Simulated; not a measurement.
TaC:

```
Ta C
1.0
     0.00000    2.22300    2.22300
     2.22300    0.00000    2.22300
     2.22300    2.22300    0.00000
Ta C
1 1
Direct
  0.00000 0.00000 0.00000
  0.50000 0.50000 0.50000
```

* Program: an electronic-structure code
* Task: relaxation of cell and atoms
* Functional: LDA
* Potentials or basis: all-electron LAPW, scalar-relativistic
* Basis error allowed: 0.001 eV/atom
* k mesh: 10 × 10 × 10
* Occupations: fermi-dirac, width 0.05 eV
* Spin: no spin polarisation

At the start: volume 10.99 Å³/atom.

Question: Where does the relaxation end?

Answer: Over 5 steps the energy falls by 6.1 meV/atom and the volume is 10.74 Å³/atom (-2.3 %); space group Fm-3m (No. 225, to 0.05 Å).

Step by step:
```csv
step,energy change (eV),largest force (eV/Å),volume (Å³)
1,0.0000,0.0000,21.97
2,-0.0082,0.0000,21.20
3,-0.0123,0.0000,21.48
4,-0.0123,0.0000,21.47
5,-0.0123,0.0000,21.47
```

Final structure:
```yaml
crystal:
  lattice:
    - [0.00000, 2.20613, 2.20613]
    - [2.20613, 0.00000, 2.20613]
    - [2.20613, 2.20613, 0.00000]
  atoms:
    - { symbol: Ta, position: [0.00000, 0.00000, 0.00000] }
    - { symbol: C, position: [0.50000, 0.50000, 0.50000] }
```

Cost: the LDA cell relaxation behind this (2 atoms in its input) needed 37 s on one thread of Arm Neoverse V1, with a peak memory of 0.34 GiB. Launch command: `dft run input.yaml --threads 1 --pin off --max-ram 3072MiB --backend cpu --events-out ev --progress --plain --runs-dir out`. The host was shared with other jobs. The program was a development build.
